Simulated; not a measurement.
Method: DFT PBE, scalar-relativistic, plane waves, PAW. All cells share a 420 eV cutoff and Γ-centred k meshes spaced at most about 0.3 Å⁻¹ (about 0.25 or finer for metals, 2π included). No spin polarisation in the final relaxations.

These are static total energies at zero pressure. Lower structures may exist.

Question: Which of these relaxed structures of CrB4 is the lowest in energy?
1.

Space group P-1 (No. 2). a = 2.976 Å, b = 4.843 Å, c = 5.733 Å, α = 105.45°, β = 91.73°, γ = 96.42°
```csv
atom,site,symmetry,x,y,z
Cr,2i,1,0.7754,0.5699,0.6976
B,2i,1,0.6725,0.1396,0.4319
B,2i,1,0.2507,0.5033,0.9285
B,2i,1,0.2116,0.2312,0.6076
B,2i,1,0.6207,0.1245,0.1198
```

2.

Space group Immm (No. 71). a = 2.852 Å, b = 4.745 Å, c = 5.484 Å, α = 90.00°, β = 90.00°, γ = 90.00°
| atom | site | symmetry | x | y | z |
| --- | --- | --- | --- | --- | --- |
| Cr | 2a | mmm | 0.0000 | 0.0000 | 0.0000 |
| B | 8l | m.. | 0.0000 | 0.1956 | 0.6578 |

Answer: 2. It has space group Immm (No. 71); the next, 1, with space group P-1 (No. 2), lies 0.31 eV/atom higher. Counting B atoms around Cr (those within 1.25 times the shortest such distance or 1.15 times the sum of covalent radii), the lowest has Cr 12 and the next has Cr 11. The lowest and the next both hold B–B bonds in all directions.

The Immm cell at 7.4 Å³/atom was relaxed from a measured cell (COD). Trial moments died out on the coarse mesh in Immm and P-1; another magnetic start might hold. Some structure types and database cells were kept out of the candidates from the start, so a known form may be missing.

Wall-clock times with 5 to 10 atoms in the input, where recorded: PBE single point (3 runs), 2.8 to 11 s each; PBE cell relaxation (2 runs), 58 s to 2.1 min each. They ran on one thread of AMD EPYC 9R45 (Zen 5). Launch command: `dft run input.yaml --threads 1 --pin off --max-ram 2560MiB --backend cpu --events-out ev --progress --plain --runs-dir out`. Each time covers all that its run computed. The hosts were shared, so the times are rough. The program was a development build.
